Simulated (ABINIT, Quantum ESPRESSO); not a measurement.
# SiC: electronic dielectric constant by level of theory

```yaml
crystal:
  lattice:
    - [0.00000, 2.17900, 2.17900]
    - [2.17900, 0.00000, 2.17900]
    - [2.17900, 2.17900, 0.00000]
  atoms:
    - { symbol: Si, position: [0.00000, 0.00000, 0.00000] }
    - { symbol: C, position: [0.75000, 0.75000, 0.75000] }
```

| rung | level | program and potentials | cutoff (eV) | k mesh | smearing | task | core time | chip | electronic dielectric constant | miss | notes |
| --- | --- | --- | --- | --- | --- | --- | --- | --- | --- | --- | --- |
| LDA | LDA | Quantum ESPRESSO, GBRV 1.5 LDA | 612 | 8 × 8 × 8, shifted | fixed | dielectric tensor | 40 s | Arm Neoverse V1 | (a) | ? | - |
| GGA | WC | Quantum ESPRESSO, GBRV 1.5 PBE | 612 | 8 × 8 × 8, shifted | fixed | dielectric tensor | 40 s | Arm Neoverse V1 | (b) | ? | potentials made for PBE |
| GGA | PBEsol | Quantum ESPRESSO, GBRV 1.5 PBEsol | 612 | 8 × 8 × 8, shifted | fixed | dielectric tensor | 41 s | Arm Neoverse V1 | 7.04 | +8.5 % | - |
| GGA | PBE | Quantum ESPRESSO, GBRV 1.5 PBE | 612 | 8 × 8 × 8, shifted | fixed | dielectric tensor | 43 s | Arm Neoverse V1 | 6.94 | +6.9 % | - |
| GGA | BLYP | Quantum ESPRESSO, GBRV 1.5 PBE | 612 | 8 × 8 × 8, shifted | fixed | dielectric tensor | 43 s | Arm Neoverse V1 | 6.67 | +2.8 % | potentials made for PBE |
| GGA | AM05 | Quantum ESPRESSO, GBRV 1.5 PBE | 612 | 8 × 8 × 8, shifted | fixed | dielectric tensor | 44 s | Arm Neoverse V1 | 7.09 | +9.2 % | potentials made for PBE |
| GGA | WC | Quantum ESPRESSO, GBRV 1.5 PBE | 612 | 6 × 6 × 6, shifted | fixed | phonons | 53 s | Arm Neoverse V2 | 7.07 | +8.9 % | potentials made for PBE; cell relaxed first (10.39 Å³/atom) |
| GGA | PBE | Quantum ESPRESSO, GBRV 1.5 PBE | 612 | 6 × 6 × 6, shifted | fixed | phonons | 55 s | Arm Neoverse V2 | 6.99 | +7.7 % | cell relaxed first (10.49 Å³/atom) |
| GGA | RPBE | Quantum ESPRESSO, PseudoDojo 0.4.1 SR PBE standard | 1116 | 6 × 6 × 6, shifted | fixed | phonons | 56 s | Intel Xeon 6975P-C Granite Rapids | 6.93 | +6.8 % | potentials made for PBE; cell relaxed first (10.54 Å³/atom) |
| GGA | revPBE | Quantum ESPRESSO, GBRV 1.5 PBE | 612 | 6 × 6 × 6, shifted | fixed | phonons | 58 s | Arm Neoverse V2 | 6.96 | +7.2 % | potentials made for PBE; cell relaxed first (10.53 Å³/atom) |
| GGA | PBE | Quantum ESPRESSO, PseudoDojo 0.4 SR PBE stringent | 1116 | 6 × 6 × 6, shifted | fixed | phonons | 61 s | Intel Xeon 6975P-C Granite Rapids | (c) | ? | - |
| GGA | PBE | Quantum ESPRESSO, SSSP 1.3 efficiency PBE | 748 | 6 × 6 × 6, shifted | fixed | phonons | 64 s | Intel Xeon 6975P-C Granite Rapids | 7.01 | +8.0 % | cell relaxed first (10.51 Å³/atom) |
| GGA | PBE | Quantum ESPRESSO, unnamed-code NC SR PBE | 1116 | 6 × 6 × 6, shifted | fixed | phonons | 82 s | Intel Xeon 6975P-C Granite Rapids | 6.95 | +7.1 % | - |
| LDA | LDA | ABINIT, PseudoDojo NC SR LDA v0.4.1 standard | 1007 | 4 × 4 × 4, 4 shifts | fixed | phonon dispersion | - | AMD EPYC 9R45 Zen 5 | 7.07 | +8.9 % | - |
| non-local van der Waals functional | rPW86PBE+rVV10 | Quantum ESPRESSO, PseudoDojo 0.4.1 SR PBE standard | 1116 | 6 × 6 × 6, shifted | fixed | phonons | 3.7 min | Intel Xeon Platinum 8488C Sapphire Rapids | 6.88 | +6.0 % | potentials made for PBE; cell relaxed first (10.71 Å³/atom) |
| non-local van der Waals functional | vdW-DF-cx | Quantum ESPRESSO, PseudoDojo 0.4.1 SR PBE standard | 1116 | 6 × 6 × 6, shifted | fixed | phonons | 4.6 min | Arm Neoverse V2 | 6.95 | +7.1 % | potentials made for PBE |
| non-local van der Waals functional | vdW-DF-cx | Quantum ESPRESSO, GBRV 1.5 PBE | 612 | 6 × 6 × 6, shifted | fixed | phonons | 4.8 min | Arm Neoverse V2 | 7.02 | +8.2 % | potentials made for PBE; cell relaxed first (10.41 Å³/atom) |
| GGA | PBE | Quantum ESPRESSO, PseudoDojo 0.4.1 SR PBE standard | 1116 | 6 × 6 × 6, shifted | fixed | phonons and Raman activities | 9.1 min | Intel Xeon 6975P-C Granite Rapids | 6.96 | +7.2 % | cell relaxed first (10.50 Å³/atom) |

Times are single runs on shared hosts and different chips, so they are rough; meshes, cutoffs and the tasks' sizes weigh on the time. All rows: no spin polarisation. Smearing widths are in eV. The cell comes from a database and isn't always the measured one. Meshes differ between rows, which moves values too. All levels ran on this one cell, unrelaxed unless noted. Meshes are those of the run's cell of 2 atoms unless a note names another. Misses use the values as printed. Runs on faulty files, with rough fits or with known faults for this quantity aren't shown. No row holds spin-orbit coupling.

Measured: 6.49 (arxiv:astro-ph/9903031). The runs are for a static lattice.

Estimate the values left out from the other rows.

(a) 6.97, miss +7.4 %; (b) 7.05, miss +8.6 %; (c) 6.92, miss +6.6 %.

Quantum ESPRESSO was version 7.5.
